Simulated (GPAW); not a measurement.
# AgPd (R-3m) in GPAW: reference runs

Aim: a first look at AgPd with PBE, on the cell as given.

All numbers are computed with GPAW 26.7.0; they aren't measurements. Logs are shortened: lines on timing, memory, paths and dates and some standing lists are left out, and cuts for length are marked. The log counts tension as positive stress, the text compression.

### Step 1. The crystal as given

It takes space group R-3m (No. 166, trigonal). Conventional cell: a = 2.824 Å, b = 2.824 Å, c = 13.903 Å, α = 90.00°, β = 90.00°, γ = 120.00°. Around Ag (site symmetry -3m) lie 6 Ag at 2.82 Å and 6 Pd at 2.83 Å. Around Pd (site symmetry -3m) lie 6 Pd at 2.82 Å and 6 Ag at 2.83 Å.

The cell comes from a database or a generator and needn't be the stable form of this composition.

### Step 2. Single point, PBE

File run.py:

```python
from ase import Atoms
from ase.dft.bandgap import bandgap
from ase.io import write
from ase.units import Bohr, GPa
from gpaw import GPAW, PW
from gpaw.elf import elf_from_dft_calculation

atoms = Atoms(['Ag', 'Pd'],
              cell=[[1.4119428162, 0.815185565, 4.6343553347],
                    [-1.4119428162, 0.815185565, 4.6343553347],
                    [0.0, -1.63037113, 4.6343553347]],
              scaled_positions=[[0.0, 0.0, 0.0],
                                [0.5, 0.5, 0.5]],
              pbc=True)

calc = GPAW(mode=PW(600),
            xc='PBE',
            kpts={'size': (11, 11, 11), 'gamma': True},
            occupations={'name': 'fermi-dirac', 'width': 0.05},
            nbands=30,
            convergence={'density': 1e-05, 'energy': 1e-05},
            maxiter=150,
            txt='gpaw.txt')
atoms.calc = calc
energy = atoms.get_potential_energy()
forces = atoms.get_forces()
stress = atoms.get_stress()
calc.write('gs.gpw')
write('result.traj', atoms)
print(f'Energy: {energy:.6f} eV')
print('Forces (eV/A):')
print(forces.round(4))
print('Stress (GPa):', (stress / GPa).round(3))
print('Fermi level:', round(calc.get_fermi_level(), 4), 'eV')
print(f'Gap: {bandgap(calc)[0]:.4f} eV, direct: {bandgap(calc, direct=True)[0]:.4f} eV')

# fields on the real-space grid
write('density.cube', atoms, data=calc.get_pseudo_density() * Bohr**3)
write('potential.cube', atoms, data=calc.get_electrostatic_potential())
write('elf.cube', atoms, data=elf_from_dft_calculation(calc).data)
```

Potentials or basis: GPAW PAW data sets (gpaw-data 1.2.1), pw.

Launch:

```sh
$ OMP_NUM_THREADS=1 python run.py
```

gpaw.txt:

```text
__  _  _
 | _ |_)|_||  |
 |__||  | ||/\| - 26.7.0

Input parameters:
  mode=PW(ecut=600.0),
  convergence={'density': 1e-05, 'energy': 1e-05},
  kpts=MonkhorstPack(size=(11, 11, 11), gamma=True),
  maxiter=150,
  nbands=30,
  occupations=Occupations(name='fermi-dirac', width=0.05),
  xc=XC(name='PBE')

Diagonalizing LCAO Hamiltonian
Converting LCAO to pw mode

       Pd

       Ag

Atoms  # Å, Bohr magnetons
|   | symbol |        x |        y |        z |    initial magnetic moments |
|---|--------|----------|----------|----------|-----------------------------|
| 0 |     Ag | 0.000000 | 0.000000 | 0.000000 | ( 0.0000,  0.0000,  0.0000) |
| 1 |     Pd | 0.000000 | 0.000000 | 6.951533 | ( 0.0000,  0.0000,  0.0000) |

Unit cell  # Å
| periodic |         x |         y |        z |  lengths |    angles |
|----------|-----------|-----------|----------|----------|-----------|
|      yes |  1.411943 |  0.815186 | 4.634355 | 4.912775 | 33.404997 |
|      yes | -1.411943 |  0.815186 | 4.634355 | 4.912775 | 33.404997 |
|      yes |  0.000000 | -1.630371 | 4.634355 | 4.912775 | 33.404997 |

Number of symmetries: 12
Symmetry operations  # r_c * U_cc + t_c -> r_c
|    | kind |            matrix            |
|----|------|------------------------------|
|  0 |  E   |  1, 0, 0,  0, 1, 0,  0, 0, 1 |
|  1 |  σ   |  1, 0, 0,  0, 0, 1,  0, 1, 0 |
|  2 |  σ   |  0, 1, 0,  1, 0, 0,  0, 0, 1 |
|  3 |  C3  |  0, 1, 0,  0, 0, 1,  1, 0, 0 |
|  4 |  C3  |  0, 0, 1,  1, 0, 0,  0, 1, 0 |
|  5 |  σ   |  0, 0, 1,  0, 1, 0,  1, 0, 0 |
|  6 |  C2  |  0, 0,-1,  0,-1, 0, -1, 0, 0 |
|  7 |  S6  |  0, 0,-1, -1, 0, 0,  0,-1, 0 |
|  8 |  S6  |  0,-1, 0,  0, 0,-1, -1, 0, 0 |
|  9 |  C2  |  0,-1, 0, -1, 0, 0,  0, 0,-1 |
| 10 |  C2  | -1, 0, 0,  0, 0,-1,  0,-1, 0 |
| 11 |  i   | -1, 0, 0,  0,-1, 0,  0, 0,-1 |

BZ-sampling:
  Number of BZ points: 1331
  Number of IBZ points: 146

  Monkhorst-Pack size: [11, 11, 11]
  Monkhorst-Pack shift: [0, 0, 0]

K-points  # in reciprocal-cell coordinates
|     |                                coordinates |     weight |
|-----|--------------------------------------------|------------|
|   0 | (  0.00000000,   0.00000000,   0.00000000) | 0.00075131 |
|   1 | (  0.09090909,   0.00000000,  -0.09090909) | 0.00450789 |
|   2 | (  0.09090909,   0.00000000,   0.00000000) | 0.00450789 |
|   3 | (  0.09090909,   0.09090909,  -0.09090909) | 0.00450789 |
|   4 | (  0.09090909,   0.09090909,   0.00000000) | 0.00450789 |
|   5 | (  0.09090909,   0.09090909,   0.09090909) | 0.00150263 |
|   6 | (  0.18181818,  -0.09090909,  -0.09090909) | 0.00450789 |
|   7 | (  0.18181818,   0.00000000,  -0.18181818) | 0.00450789 |
|   8 | (  0.18181818,   0.00000000,  -0.09090909) | 0.00901578 |
|   9 | (  0.18181818,   0.00000000,   0.00000000) | 0.00450789 |
| ... |                                            |            |
| 145 | (  0.45454545,   0.45454545,   0.45454545) | 0.00150263 |

Plane wave coefficients: 1084
Cutoff: 600.0 eV

Spin-components: 1 (collinear spins)
Bands:           30
Projectors:      12
Spin-degeneracy: 2
Datatype:        complex128

Parallelization:
  kpt:    1
  domain: 1
  band:   1

Density:
  Valence electrons: 33.0
  Components: 1
  Grid points: [28 28 28]
  Charge: 0.0  # |e|

Potential:
  Grid points: [28 28 28]

species:
  Ag:
    name:    Silver
    Z:       47.0
    valence: 17
    core:    30
    charge:  0.0  # [|e|]
    compensation charges:
      type: gauss
      rc: 0.40  # [Å]
      lmax: 2
    cutoffs:
      filter: 2.35  # [Å]
      core: 2.19  # [Å]
    projectors
    | kind |    occ | energy [eV] | rcut [Å] |
    |------|--------|-------------|----------|
    |   5s |  1.000 |      -4.401 |    1.286 |
    |   4p |  6.000 |     -58.577 |    1.328 |
    |   5p |  0.000 |      -0.738 |    1.328 |
    |   4d | 10.000 |      -7.446 |    1.180 |
    |    s |        |      22.811 |    1.286 |
    |    d |        |      19.766 |    1.180 |

    Using partial waves for Ag as LCAO basis

  Pd:
    name:    Palladium
    Z:       46.0
    valence: 16
    core:    30
    charge:  0.0  # [|e|]
    compensation charges:
      type: gauss
      rc: 0.38  # [Å]
      lmax: 2
    cutoffs:
      filter: 2.38  # [Å]
      core: 2.28  # [Å]
    projectors
    | kind |    occ | energy [eV] | rcut [Å] |
    |------|--------|-------------|----------|
    |   5s |  0.000 |      -3.315 |    1.228 |
    |   4p |  6.000 |     -51.209 |    1.360 |
    |   5p |  0.000 |      -0.314 |    1.360 |
    |   4d | 10.000 |      -4.047 |    1.228 |
    |    s |        |      23.896 |    1.228 |
    |    d |        |      23.165 |    1.228 |

    Using partial waves for Pd as LCAO basis

Reference energy: -281825.317072  # eV

eigensolver:
  PPCG
  Converge bands: occupied
  niter=2

density mixing:
  MSR1-Mixer
  Pratt-step length: 0.05
  Maximum mixing coefficient: 0.75
  Old densities: 10
  SVD Regularization: 0.005
  Good broyden scale: 1.0
  Trust region scale: 1.0
  Backstep threshold: 4.0
  History deletion threshold: 6.0
  Fourier metric: weight=20.0, sigma=0.015

occupation numbers:
  Fermi-Dirac:
    width: 0.0500  # eV

poisson solver:
  ecut: 4800.0  # eV

xc functional:
  name: PBE with 2 nearest neighbor stencil

convergence criteria:
- Maximum integral of absolute [dens]ity change: 1e-05 electrons / valence electron
- Maximum [total energy] change in last 3 cyles: 1e-05 eV / valence electron
- Maximum integral of absolute [eigenst]ate change: 4e-08 eV^2 / valence electron
maximum number of iterations: 150

SCF iterations
|iter     | |      energy | eigst |  dens |
|---------|-|-------------|-------|-------|
|iter:   1| |   -8.452768 | -0.20 |       |
|iter:   2| |   -7.853077 | -2.56 | -1.07 |
|iter:   3| |   -6.911062 | -1.80 | -1.15 |
|iter:   4| |   -6.871542 | -2.92 | -1.70 |
|iter:   5| |   -6.863906 | -3.64 | -2.06 |
|iter:   6| |   -6.862222 | -4.32 | -2.47 |
|iter:   7| |   -6.862226 | -5.79 | -3.33 |
|iter:   8| |   -6.862230c| -6.63 | -3.86 |
|iter:   9| |   -6.862230c| -7.68c| -4.39 |
|iter:  10| |   -6.862230c| -8.01c| -5.04c|

Converged in 10 steps
Energy contributions relative to reference atoms: (reference = -281825.317072)

Energy contributions:
  Kinetic:          -2.190777
  Coulomb:          -3.250338
  Zero:             -0.017752
  External:          0.000000
  Xc:               -1.399774
  Entropy:          -0.007180
  Spinorbit:         0.000000
  ----------------------------
  Free energy:      -6.865820
  Extrapolated:     -6.862230

dipole moment: (-0.000000, 0.000000, -43.425249)  # |e|*Ang

Fermi level: 8.371
Eigenvalues  # (at kpt = [0.000, 0.000, 0.000])
| band index |      eig [eV] | occ [0-2] |
|------------|---------------|-----------|
|          0 |       -46.597 |     2.000 |
|        ... |               |           |
|          9 |         4.111 |     2.000 |
|         10 |         4.984 |     2.000 |
|         11 |         4.984 |     2.000 |
|         12 |         5.239 |     2.000 |
|         13 |         6.524 |     2.000 |
|         14 |         6.524 |     2.000 |
[... 8 lines left out ...]
|         23 |        29.749 |     0.000 |
|         24 |        30.042 |     0.000 |
|        ... |               |           |
|         29 |        35.912 |     0.000 |

No gap
No difference between direct/indirect transitions

Forces  # eV/Ang
|        x |       y |       z |
|----------|---------|---------|
|  0.00000 | 0.00000 | 0.00000 |  # Ag   0
| -0.00000 | 0.00000 | 0.00000 |  # Pd   1

Stress tensor  # eV/Ang^3
|         x |         y |         z |
|-----------|-----------|-----------|
| -0.021450 |  0.000000 | -0.000000 |
|  0.000000 | -0.021450 |  0.000000 |
| -0.000000 |  0.000000 | -0.020414 |

# Writing to gs.gpw (mode='')
```

Wall time 2.9 min (1 thread of Arm Neoverse V2, shared host); peak memory 0.27 GiB.

What came out:

| Property | Result |
| --- | --- |
| Free energy | -6.8658 eV |
| Pressure | 3.4 GPa |
| Band gap on the k mesh | none (metal or under the smearing width) |

Stress tensor (GPa, compression positive):
```
3.44 0.00 0.00
0.00 3.44 0.00
0.00 0.00 3.27
```

Caveat: the program warned that so skewed a cell can give wrong results.
